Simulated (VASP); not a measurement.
The system is SnSeS.

```
CELL_PARAMETERS angstrom
3.76020 0.00000 0.00000
-1.88010 3.25643 0.00000
0.00000 0.00000 6.36403
ATOMIC_POSITIONS crystal
Sn 0.33333 0.66667 0.00765
Se 0.00000 0.00000 0.75771
S 0.66667 0.33333 0.23464
```

The cell comes from a database or a generator and needn't be the stable form of this composition.

* Program: VASP 6.6.1
* Task: single point
* Functional: PBEsol
* Potentials or basis: VASP PAW PBE potentials, release 64 (Sn_d, Se, S)
* Cutoff: 520 eV
* k mesh: 8 × 8 × 4
* Occupations: fermi-dirac, width 0.05 eV
* Spin: no spin polarisation

On this cell: pressure -0.7 GPa; largest force 0.063 eV/Å; band gap on the k mesh 0.92 eV, indirect (least direct gap 1.32 eV).

The same run follows on a disturbed copy (atoms moved at random, drawn with an rms of 0.05 Å):

```
CELL_PARAMETERS angstrom
3.76020 0.00000 0.00000
-1.88010 3.25643 0.00000
0.00000 0.00000 6.36403
ATOMIC_POSITIONS crystal
Sn 0.32492 0.64884 0.00500
Se 0.00258 0.00641 0.75804
S 0.65970 0.32784 0.23482
```

What does the disturbed cell give?

The energy moves by +5.5 meV/atom; pressure -0.5 GPa; largest force 0.506 eV/Å; band gap on the k mesh 0.86 eV, indirect (least direct gap 1.30 eV).

Forces in eV/Å, atoms in the order of the input:
```
Sn  -0.059  0.374  0.336
Se   0.001 -0.306 -0.261
S    0.058 -0.068 -0.076
```

Stress tensor (GPa, compression positive):
```
-1.12  0.00  0.16
 0.00 -0.59  0.74
 0.16  0.74  0.15
```

Caveats: the PAW data sets were made with another functional, which shifts forces and pressure a little; spin-orbit coupling is left out, which moves the levels of the heavy elements; this functional lacks dispersion, which binds the layers, so the pressure and a relaxed spacing across them are unreliable (some runs).

A k mesh can miss the band edges.

Timing: of two timed runs behind this (PBEsol single point; inputs of 3 atoms), the shorter took 42 s of wall time and the longer 2.1 min, on one MPI rank of Intel Xeon Platinum 8488C (Sapphire Rapids). Launch command: `mpirun -np 1 vasp_std > vasp.out`. The hosts were shared with other jobs.
